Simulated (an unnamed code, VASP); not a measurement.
**MgSe: VASP beside the unnamed code**

INCAR

```
SYSTEM = MgSe
PREC = Accurate
ENCUT = 600
EDIFF = 1E-7
ISMEAR = 0
SIGMA = 0.02
LREAL = .False.
LASPH = .True.
NELM = 100
ALGO = Fast
ISIF = 3
LWAVE = .False.
LCHARG = .False.
GGA = PE
IBRION = 2
NSW = 100
EDIFFG = -0.005
```

The input KPOINTS:

```
regular mesh
0
Gamma
  6 6 4
  0 0 0
```

Contents of POSCAR:

```
MgSe
1.0
    4.2605353746      0.0000000000      0.0000000000
   -2.1302676873      3.6897318681      0.0000000000
    0.0000000000      0.0000000000      6.8203395101
Mg Se
2 2
Direct
    0.6666666667      0.3333333333      0.4970164498
    0.3333333333      0.6666666667      0.9970164498
    0.3333333333      0.6666666667      0.3779825502
    0.6666666667      0.3333333333      0.8779825502
```

Input for the unnamed code:

```yaml
crystal:
  lattice:
    - [4.2605353746, 0.0, 0.0]
    - [-2.1302676873, 3.6897318681, 0.0]
    - [0.0, 0.0, 6.8203395101]
  atoms:
    - { symbol: Mg, position: [0.6666666667, 0.3333333333, 0.4970164498] }
    - { symbol: Mg, position: [0.3333333333, 0.6666666667, 0.9970164498] }
    - { symbol: Se, position: [0.3333333333, 0.6666666667, 0.3779825502] }
    - { symbol: Se, position: [0.6666666667, 0.3333333333, 0.8779825502] }
basis:
  ecutwfc: 420
kpoints:
  mp_grid: { grid: [6, 6, 4] }
hamiltonian:
  xc: pbe
scf:
  occupations: { method: gaussian, width: 0.02 }
output:
  forces: true
  stress: true
  eigenvalues: true
relax:
  adjacent_minimum: "off"
  f_tol: 0.005
  max_steps: 80
  cell: { stress_tol: 0.05 }
```

Alike in both runs: task relaxation of cell and atoms; functional PBE; k mesh 6 × 6 × 4; occupations gaussian, width 0.02 eV; no spin polarisation.

|  | VASP | unnamed code |
| --- | --- | --- |
| version | VASP 6.6.1 | unnamed code |
| potentials or method | VASP PAW PBE potentials, release 64 (Mg, Se) | scalar-relativistic, plane waves, PAW |
| plane-wave cutoff (eV) | 600 | 420 |
| valence electrons in the cell | 16 | 52 |

VASP gave:

| Property | Result |
| --- | --- |
| gap on the k mesh at the Fermi level, each at its own relaxed structure (eV) | 2.55 |
| relaxed volume (Å³/atom) | 26.90 |
| relaxed cell length with the largest relative difference (Å) | 4.256 |

**Question.** Which values does the unnamed code return?

**Answer.** gap on the k mesh at the Fermi level, each at its own relaxed structure (eV): 2.55; relaxed volume (Å³/atom): 26.94; relaxed cell length with the largest relative difference (Å): 4.258.

The two sets of potentials don't hold the same shells in valence.

A hybrid or GW would open this gap; PBE tends to underestimate it.

How long it took:

|  | VASP | unnamed code |
| --- | --- | --- |
| wall time | not given | 7.8 s |
| run on | 1 core | 2 threads |
| processor | Intel Xeon Platinum 8488C (Sapphire Rapids) | Intel Xeon Platinum 8488C (Sapphire Rapids) |
| launch command | `mpirun -np 1 vasp_std > vasp.out` | `dft run input.yaml --threads 2 --pin off --max-ram 5120MiB --backend cpu --events-out ev --progress --plain --runs-dir out` |

Each time is that of a single run on a host shared with other jobs, which can slow it. The unnamed code's time covers its whole relaxation, of 4 steps. The unnamed code was a development build.
